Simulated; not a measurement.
**Ti$_{3}$Al: ideal shear of a crystal plane**

Level of theory: DFT PBEsol, scalar-relativistic, plane waves, PAW. Settings: plane waves to 420 eV, k-mesh 8×8×5 (Γ-centred), Gaussian smearing 0.15 eV. No spin polarisation. Energies are free energies at this smearing, counted from the undisturbed cell; pressure is positive in compression.

Reference structure (relaxed at this level; it needn't be the usual structure):

```yaml
crystal:
  lattice:
    - [-2.84390, -4.92578, 0.00000]
    - [2.84390, -4.92578, 0.00000]
    - [0.00000, 0.00000, 9.21544]
  atoms:
    - { symbol: Ti, position: [0.16969, 0.66062, 0.62500] }
    - { symbol: Ti, position: [0.16969, 0.66062, 0.12500] }
    - { symbol: Ti, position: [0.33938, 0.83031, 0.87500] }
    - { symbol: Ti, position: [0.33938, 0.83031, 0.37500] }
    - { symbol: Ti, position: [0.16969, 0.16969, 0.62500] }
    - { symbol: Ti, position: [0.16969, 0.16969, 0.12500] }
    - { symbol: Ti, position: [0.83031, 0.33938, 0.87500] }
    - { symbol: Ti, position: [0.83031, 0.33938, 0.37500] }
    - { symbol: Ti, position: [0.66062, 0.16969, 0.62500] }
    - { symbol: Ti, position: [0.66062, 0.16969, 0.12500] }
    - { symbol: Ti, position: [0.83031, 0.83031, 0.87500] }
    - { symbol: Ti, position: [0.83031, 0.83031, 0.37500] }
    - { symbol: Al, position: [0.66667, 0.66667, 0.62500] }
    - { symbol: Al, position: [0.66667, 0.66667, 0.12500] }
    - { symbol: Al, position: [0.33333, 0.33333, 0.87500] }
    - { symbol: Al, position: [0.33333, 0.33333, 0.37500] }
```

The cut lies on the cell's a–b face, a (0 0 1) plane (indices in the standard cell, whose axes needn't be the Cartesian ones shown) of area 28.02 Å², between layers 2.30 Å apart. Vector c is tilted by f times 1·a + 1·b (length 9.852 Å) with the atoms' Cartesian places fixed: one unrelaxed fault a cell. The traction is dγ/du, the slope of γ against the slip u in Å.

```csv
f,γ (mJ/m²),traction (GPa)
0.0000,0,0.0
0.0833,915,17.6
0.1667,1744,-1.9
0.2500,830,-15.3
0.3333,95,0.0
0.4167,441,2.2
0.5000,287,-0.6
0.5833,898,12.5
0.6667,1698,0.0
0.7500,921,-12.9
0.8333,360,1.8
0.9167,531,-4.8
```

Q: Read off the first barrier and the stress needed to climb it, and compare with Frenkel's sinusoid.

A: The traction changes sign between f = 0.083 and 0.167, so by linear interpolation the first maximum lies at f = 0.158, a slip of 1.56 Å, with γ ≈ 1746 mJ/m², which stands in for the unstable fault energy γ_us, and the steepest sampled slope before it is 17.6 GPa. A sinusoid γ = γ_us sin²(πu/λ) with its maximum there has λ = 3.12 Å and a largest slope πγ_us/λ = 17.6 GPa (1 mJ/m² per Å = 0.01 GPa).

Q: Is there a metastable fault on this line?

A: The samples dip to a local minimum of 95 mJ/m² at f = 0.333. If it survives relaxation and slip across the line, it is a planar fault that lets a dislocation split into partials, more widely the lower its energy (an antiphase boundary, where the slip puts unlike atoms in each other's places).

The cut is rigid; relaxing the faces lowers these energies and usually the stresses.

In a metal these slopes depend on the k mesh and the smearing.

Cost: 12 runs of about 7.8 core-minutes in all, on AMD EPYC 9R45 (Zen 5) (shared hosts).